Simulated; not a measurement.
**What moves the field gradients of SrLi₂SiO₄?**

Cell of run 1: a computed structure from the Materials Project (it need not be an observed phase).

```cif
data_SrLi2SiO4
_symmetry_space_group_name_H-M 'P3_121'
_symmetry_Int_Tables_number 152
_cell_length_a 5.0812
_cell_length_b 5.0812
_cell_length_c 12.5812
_cell_angle_alpha 90.000
_cell_angle_beta 90.000
_cell_angle_gamma 120.000
loop_
_atom_site_label
_atom_site_type_symbol
_atom_site_symmetry_multiplicity
_atom_site_Wyckoff_symbol
_atom_site_fract_x
_atom_site_fract_y
_atom_site_fract_z
Li Li 6 c 0.6641 0.5920 0.7454
Sr Sr 3 b 0.4193 0.0000 0.8333
Si Si 3 a 0.2773 0.0000 0.3333
O13 O 6 c 0.5506 0.5148 0.1064
O19 O 6 c 0.0666 0.7610 0.9960
```

One atom of each set is listed.

All runs are DFT with the program (plane waves and PAW, scalar-relativistic unless spin–orbit coupling is named, Γ-centred meshes, Fermi–Dirac smearing where given) in this cell.

Run 1: PBE, atoms as given; 420 eV, 6×6×2 k-points, smearing 0.02 eV.
Run 2: r2SCAN, atoms as given; 500 eV, 6×6×2 k-points, smearing 0.02 eV.
Run 3: PBEsol, atoms as given; 420 eV, 6×6×2 k-points, smearing 0.02 eV.
Run 4: PBE, atoms as given; 550 eV, 6×6×2 k-points, smearing 0.02 eV.

Q: What does each run give, and what moves the gradients most?

A: 

```
run   Li V_zz (η)   Sr V_zz (η)  Si V_zz (η)  O13 V_zz (η)  O19 V_zz (η)
  1  -0.14 (0.43)  -5.57 (0.79)  0.82 (0.60)   4.09 (0.21)   4.23 (0.18)
  2  -0.14 (0.44)  -5.74 (0.79)  0.83 (0.63)   4.08 (0.25)   4.24 (0.19)
  3  -0.14 (0.44)  -5.32 (0.80)  0.82 (0.59)   3.92 (0.21)   4.08 (0.19)
  4  -0.14 (0.42)  -5.57 (0.79)  0.82 (0.60)   4.10 (0.21)   4.24 (0.18)
```

V_zz in 10²¹ V/m². Against run 1, the gradient tensors on these sites move by at most 0.18 in run 2 (Sr), 0.25 in run 3 (Sr), 0.01 in run 4. Taken one at a time, the functional (between the two that differ most) moves the tensors on these sites by up to 0.42 (largest principal value of the change, on Sr), the cutoff by 0.01.

Without spin–orbit coupling (the program notes it for Sr) the gradients can shift by some per cent, and by up to a factor of two, as the program warns. With these PAW files V_zz is typically within 2 to 3 % of all-electron values, but misses above 10 % occur on Li. In run 2 the atoms aren't at the calculated equilibrium (largest force 0.45 eV/Å).

Cost: 4 timed runs behind this (inputs of 24 atoms) took 55 s to 1.9 min of wall time each, on one thread of Arm Neoverse V2. Launch command: `dft run input.yaml --threads 1 --pin off --max-ram 2560MiB --backend cpu --events-out ev --progress --plain --runs-dir out`. The hosts were shared, and the program was a development build.
